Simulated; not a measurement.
# TlI: a single-point run

Wanted: a converged single-point run for TlI, and a check of what comes out. The structure is shown as the input types it.

Program: an electronic-structure code. Level of theory: density functional or hybrid calculation with the settings of its input, plane waves. These are calculated values, not measurements.

4 further runs of the same task are left out: 1 for a known fault of the program, 3 that didn't finish.

### Step 1. The structure to begin with

It takes space group Pm-3m (No. 221, cubic). The conventional cell has a = 4.186 Å, b = 4.186 Å, c = 4.186 Å, α = 90.00°, β = 90.00°, γ = 90.00°. Tl (site symmetry m-3m) has 8 I at 3.63 Å as nearest neighbours. Around I (site symmetry m-3m) lie 8 Tl at 3.63 Å.

Coordinates:

```
Tl I
1.0
     4.18642    0.00000    0.00000
     0.00000    4.18642    0.00000
     0.00000    0.00000    4.18642
Tl I
1 1
Direct
  0.00000 0.00000 0.00000
  0.50000 0.50000 0.50000
```

### Step 2. Running it

Contents of input.yaml:

```yaml
crystal:
  lattice:
    - [4.1864248479, 0.0, 0.0]
    - [0.0, 4.1864248479, 0.0]
    - [0.0, 0.0, 4.1864248479]
  atoms:
    - { symbol: Tl, position: [0.0, 0.0, 0.0] }
    - { symbol: I, position: [0.5, 0.5, 0.5] }
kpoints:
  mp_grid: { grid: [4, 4, 4] }
hamiltonian:
  xc: pbe
scf:
  occupations: { method: gaussian, width: 1.5 }
  n_extra_bands: 4
output:
  forces: true
  stress: true
  eigenvalues: true
```

On the command line:

```sh
$ dft run input.yaml --threads 4 --pin off --max-ram 3686MiB --backend cpu --events-out ev --progress --plain --runs-dir out
```

What happens when this is run?

The run converged and reported no error. Convergence says nothing about whether the input makes sense.

The suspect setting: scf.occupations.width is 1.5. The width is far wider than usual, so occupations near the Fermi level are blurred and the entropy term grows.

The test: set scf.occupations.width to 0.2.

Cost: of two timed runs behind this (inputs of 2 atoms), the shorter took 0.45 s of wall time and the longer 0.46 s, on 4 threads (processor not recorded). The program was a development build.
